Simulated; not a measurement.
## Deforming TiCd

```
CELL_PARAMETERS angstrom
2.90400 0.00000 0.00000
0.00000 2.90400 0.00000
0.00000 0.00000 8.95400
ATOMIC_POSITIONS crystal
Ti 0.00000 0.50000 0.60800
Ti 0.50000 0.00000 0.39200
Cd 0.00000 0.50000 0.13000
Cd 0.50000 0.00000 0.87000
```

Atoms are numbered in the order listed.

Conventional cell: a = 2.904 Å, b = 2.904 Å, c = 8.954 Å, α = 90.00°, β = 90.00°, γ = 90.00°. Ti (atom 1) is surrounded by 8 Ti at 2.82 to 2.90 Å and 4 Cd at 3.12 Å. Around Cd (atom 3) lie 8 Cd at 2.90 to 3.10 Å and 4 Ti at 3.12 Å.

The geometry is COD entry 1525204, unchecked; take it as a test cell.

Level of theory: DFT, PBEsol, all-electron LAPW, scalar-relativistic.

Sampling and basis: a Γ-centred 11×11×4 k mesh, Fermi–Dirac smearing of 0.08 eV, basis error target 1 meV/atom, no spin polarisation.

The unchanged cell is at -3.26 GPa.

In a metal, stresses and small energies carry noise from the k mesh.

x, y and z are the Cartesian axes of the cell as listed; fractional coordinates follow a strain, and an engineering shear is twice the off-diagonal strain component.

Q: With this change (equal xy, yz and zx engineering shear strains of -2 %), what becomes of the energy and stress and forces?

A: Energy change +3 meV/atom; stress change (xx, yy, zz, yz, xz, xy) 0.03, 0.03, 0.18, 1.19, 1.19, 0.11 GPa, compression positive; change of the force on Ti2 (-0.033, -0.033, -0.001) eV/Å.

Q: With this change (equal xy, yz and zx engineering shear strains of -1 %), what becomes of the energy and stress and forces?

A: Energy change under 1 meV/atom; stress change (xx, yy, zz, yz, xz, xy) 0.01, 0.01, 0.04, 0.58, 0.58, 0.04 GPa, compression positive; change of the force on Ti1 (0.015, 0.015, 0.000) eV/Å.

With equal xy, yz and zx engineering shear strains of +1 %: energy change under 1 meV/atom; stress change (xx, yy, zz, yz, xz, xy) 0.01, 0.01, 0.04, -0.55, -0.55, -0.02 GPa, compression positive; change of the force on Ti1 (-0.012, -0.012, 0.000) eV/Å.

With equal xy, yz and zx engineering shear strains of +2 %: energy change +2 meV/atom; stress change (xx, yy, zz, yz, xz, xy) 0.03, 0.03, 0.17, -1.07, -1.07, 0.00 GPa, compression positive; change of the force on Ti1 (-0.021, -0.021, 0.002) eV/Å.

Time and hardware: 5 timed runs behind this (inputs of 4 atoms) took 44 s to 2 min of wall time each (median 1.9 min), on one thread of Arm Neoverse V1 or Intel Xeon 6975P-C (Granite Rapids). Launch command: `dft run input.yaml --threads 1 --pin off --max-ram 4096MiB --backend cpu --events-out ev --progress --plain --runs-dir out`. The hosts were shared with other jobs. The program was a development build.
